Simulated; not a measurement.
Input deck for the program, then the block of the output on the nuclei.

The cell is a Materials Project structure (computed, not necessarily an observed phase).

```yaml
crystal:
  lattice:
    - [4.3649406811, -3.1533597318, 0.0]
    - [4.3649406811, 3.1533597318, 0.0]
    - [-3.0833046375, 0.0, 6.6385261502]
  atoms:
    - { symbol: Ca, position: [0.54506948, 0.45493052, 0.75] }
    - { symbol: Ca, position: [0.45493052, 0.54506948, 0.25] }
    - { symbol: Al, position: [0.0, 0.0, 0.0] }
    - { symbol: Al, position: [0.0, 0.0, 0.5] }
    - { symbol: F, position: [0.2041895, 0.23947548, 0.11364324] }
    - { symbol: F, position: [0.76052452, 0.7958105, 0.38635676] }
    - { symbol: F, position: [0.7958105, 0.76052452, 0.88635676] }
    - { symbol: F, position: [0.23947548, 0.2041895, 0.61364324] }
    - { symbol: F, position: [0.0594258, 0.9405742, 0.25] }
    - { symbol: F, position: [0.9405742, 0.0594258, 0.75] }
    - { symbol: F, position: [0.27189829, 0.70499521, 0.52774855] }
    - { symbol: F, position: [0.29500479, 0.72810171, 0.97225145] }
    - { symbol: F, position: [0.72810171, 0.29500479, 0.47225145] }
    - { symbol: F, position: [0.70499521, 0.27189829, 0.02774855] }
kpoints:
  mp_grid: { grid: [4, 4, 3] }
scf:
  occupations: { method: fermi_dirac, width: 0.02 }
hamiltonian:
  xc: pbe
  pseudopotentials: { kind: paw }
output:
  forces: true
  stress: true
  populations: true
  efg:
    quadrupole_moments_barn: { Ca: -0.0408, Al: 0.1466 }
    contact_densities: true
```

```sh
dft run input.yaml --threads 1 --pin off --max-ram 2560MiB --backend cpu --events-out ev --progress --plain --runs-dir out
```

Of the output, the block on the nuclei alone is shown; the set-up, the SCF iterations, energies, forces and stress are cut. One atom of each set with nearly equal values is shown.

```
--- PAW observables at the nuclei: V_zz in 10²¹ V/m², potentials from the cell's mean, atoms counted from 1 ---
  atom   1  Ca V_zz =    -2.051280   η = 0.7753   by run symmetry: allowed   C_q = +2.0237 MHz
            electrostatic potential = -2212.165816 V   contact ρ = 41252.320697 e/Å³
  atom   3  Al V_zz =    +2.409464   η = 0.8605   by run symmetry: allowed   C_q = +8.5410 MHz
            electrostatic potential = -1224.941322 V   contact ρ = 10077.132809 e/Å³
  atom   5  F  V_zz =    +8.278604   η = 0.0812   by run symmetry: allowed
            electrostatic potential = -736.106645 V   contact ρ = 3125.874961 e/Å³
  atom   9  F  V_zz =    +9.964368   η = 0.5450   by run symmetry: allowed
            electrostatic potential = -734.874192 V   contact ρ = 3125.525462 e/Å³
  atom  11  F  V_zz =    +6.610037   η = 0.7514   by run symmetry: allowed
            electrostatic potential = -735.427341 V   contact ρ = 3125.905582 e/Å³
```

The run took 9.5 s of wall time (9.6 s of CPU time) and 0.53 GiB at its peak, on 1 thread of Intel Xeon 6975P-C (Granite Rapids) (x86_64; 48 cores open to the job, memory cap 2.5 GiB, no GPU), a shared host with a load of 0.7 a core.

The largest force is 0.3 eV/Å, so the atoms aren't at the calculated equilibrium and relaxing them would move these values.
